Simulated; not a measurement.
## InBiO3 — ²⁰⁹Bi nuclear quadrupole resonance

Cell: a computed structure from the Materials Project (it need not be an observed phase), atoms as given.

Space group Pnma (No. 62); a = 6.0956, b = 8.2036, c = 5.6784 Å.

| site | Wyckoff | site symmetry | x | y | z |
| --- | --- | --- | --- | --- | --- |
| In | 4b | -1 | 0.0000 | 0.5000 | 0.5000 |
| Bi | 4c | .m. | 0.9548 | 0.2500 | 0.0121 |
| O9 | 4c | .m. | 0.9504 | 0.7500 | 0.3668 |
| O11 | 8d | 1 | 0.1840 | 0.0584 | 0.1721 |

One atom of each set is listed.

The numbers come from a DFT calculation (r2SCAN, plane waves and PAW, scalar-relativistic, 500 eV cutoff, Γ-centred 4×3×4 k-points, Fermi–Dirac smearing 0.02 eV).

²⁰⁹Bi: I = 9/2, Q = -516.0 mb (year-2017 value). Static lattice, zero field.

Problem. The simulated lines lie at 13.2, 13.6, 20.7, 26.8, 28.2 MHz. What are |C_Q|, η and |V_zz| at Bi?

Solution. For I = 9/2 and η = 0 the lines are |C_Q|/24 times 1, 2, 3 and 4; η shifts the lowest up most. At large η the states mix, and weaker lines appear at sums of the main ones; lines under 5 % of the strongest are left out. Here |C_Q| = 171 MHz, η = 0.40 and |V_zz| = 13.73 × 10²¹ V/m². The calculation gives V_zz positive; the lines don't show the sign. The site has 3 O at 2.23–2.29 Å; also 5 O at 2.60–2.90 Å.

At this cell the r2SCAN pressure is -5 GPa, so with r2SCAN the cell would shrink if it were relaxed. The entry's cell may itself be off. The largest force is 0.4 eV/Å, so the atoms aren't at the calculated equilibrium and relaxing them would move these values. Spin–orbit coupling is left out, which by the program's warning shifts gradients at and beside heavy atoms such as Bi by some per cent, and by up to a factor of two. Newer work puts Q(²⁰⁹Bi) near −420 mb, which would lower these couplings by about a fifth.

Timing: the run behind this (20 atoms in its input) took 2.3 min of wall time on one thread of Arm Neoverse V1. Command: `dft run input.yaml --threads 1 --pin off --max-ram 2560MiB --backend cpu --events-out ev --progress --plain --runs-dir out`. The host was shared, and the program was a development build.
